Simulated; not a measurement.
**Pressure against volume: CdTe**

```xyz
4
Lattice="4.6333 0.0000 0.0000 -2.3166 4.0125 0.0000 0.0000 0.0000 7.6024" Properties=species:S:1:pos:R:3 pbc="T T T"
Cd    0.0000    2.6750    0.0028
Cd    2.3166    1.3375    3.8040
Te    0.0000    2.6750    2.8481
Te    2.3166    1.3375    6.6494
```

The cell is the one relaxed in the Materials Project (mp-12779), not relaxed further here; entries there can be hypothetical.

Spin–orbit coupling is left out, though it moves levels of the heavy atoms by tenths of an eV or more.

Methods: DFT, PBEsol, all-electron LAPW, scalar-relativistic; DFT, PBEsol, PAW with the program's default frozen-core files, scalar-relativistic.

For LAPW: a Γ-centred 8×8×4 k mesh, Fermi–Dirac smearing of 0.01 eV, basis error target 0.5 meV/atom, no spin polarisation. PAW takes a cutoff of 420 eV at this cell (files made with PBE, cores remade for this functional). The runs share mesh, smearing and spin set-up. Plane-wave (PAW) pressures include the program's estimate of the Pulay term.

The cell above is scaled evenly, with fractional coordinates and shape held.

| V/V(cell) | V (Å³/atom) | P, LAPW (GPa) | P, PAW (GPa) | gap on the k mesh, LAPW (eV) |
| --- | --- | --- | --- | --- |
| 0.9600 | 33.921 | 0.32 | 0.31 | 0.71 |
| 0.9900 | 34.981 | -0.90 | -0.91 | 0.62 |
| 1.0000 | 35.334 | -1.26 | -1.27 | 0.59 |
| 1.0200 | 36.041 | -1.92 | -1.93 | 0.53 |
| 1.0600 | 37.454 | -3.02 | -3.03 | 0.42 |

(1) What do Birch–Murnaghan fits to the pressures give?

## Answers

(1) LAPW: V0 = 34.18 Å³/atom, B0 = 41 GPa, B0′ = 4.8; PAW: V0 = 34.17 Å³/atom, B0 = 41 GPa, B0′ = 4.8.

Run times: 10 timed runs behind this (inputs of 4 atoms) took 5 s to 4.2 min of wall time each (median 34 s), on one thread of AMD EPYC 9R45 (Zen 5) or Arm Neoverse V2. Launch command: `dft run input.yaml --threads 1 --pin off --max-ram 6144MiB --backend cpu --events-out ev --progress --plain --runs-dir out`. The hosts were shared, and the program was a development build.
